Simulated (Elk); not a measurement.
An Elk run on SmO with settings drawn from a wide range, so not all are converged; totals and levels move with the basis, and no second program has checked them. Level of theory: DFT, Wu-Cohen GGA, all-electron APW+lo, Dirac cores, scalar-relativistic bands in Elk 11.2.3 with local patches. Elk's input is in atomic units.

Command: `OMP_NUM_THREADS=1 elk` The run took 0.02 s on 1 thread of Arm Neoverse V1 (shared host), peak memory 0.04 GiB.

```
tasks
  0
  110
  115
  15

xctype
  26

rgkmax
  6

gmaxvr
  18

lmaxapw
  7

lmaxo
  6

lmaxi
  2

nrmtscf
  1.5

nempty
  8

epspot
  1e-06

epsengy
  1e-05

maxscl
  60

swidth
  0.002

stype
  3

lradstp
  4

mixtype
  3

hmaxvr
  4

reducebf
  0.5

spinpol
  .true.

tforce
  .true.

lorbcnd
  .true.

sppath
  './'

avec
  0.00000000000 4.72368917859 4.72368917859
  4.72368917859 0.00000000000 4.72368917859
  4.72368917859 4.72368917859 0.00000000000

atoms
  2
  'Sm.in'
  1
  0.000000000000 0.000000000000 0.000000000000   0.000 0.000 -0.200
  'O.in'
  1
  0.500000000000 0.500000000000 0.500000000000   0.000 0.000 0.000

ngridk
  9 9 9
```

Muffin-tin radii in the species files: O 1.35, Sm 2.10 bohr.

The cell is the one relaxed in the Materials Project (mp-1611), not relaxed further here; entries there can be hypothetical. The listed cell was then made from it by scaling, straining or moving an atom.

Task: What does the run give?

Result: It refused before any iteration.
```
Error(init0): requested spin-polarised run with spin-unpolarised
 exchange-correlation functional
```
